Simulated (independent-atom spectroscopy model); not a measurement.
Calculated thin-foil intensities (RBEB ionisation, xraylib yields and rates) for an ideal detector. Only a fixed set of main lines is modelled (Kα, Kβ; from Sc Lℓ, Lη, Lα, Lβ1-4,6,15, Lγ1-3; from Gd Mα and Mβ, which are rough), and Siegbahn partners within 80 eV are merged at their weighted mean. Lines under 0.5 % are left out. Conditions: 200 keV beam, spectrum up to 20 keV.

Question: Every element of the compound shows at least one peak. Which elements are present, and in what ratio?

| energy (keV) | relative intensity |
| --- | --- |
| 1.041 | 100.0 |
| 2.010 | 42.3 |
| 2.136 | 1.9 |

In this model the signal per atom, relative to the largest, is 0.789 for the peak at 1.041, 1.00 for the peak at 2.010.

Answer: Na₃P. Assignments: 1.041 Na Kα1,2, 2.010 P Kα1,2, 2.136 P Kβ1,3. Intensity over signal per atom gives Na 100.0/0.789 ≈ 130, P 42.3/1.00 ≈ 42, in the ratio 3 : 1.
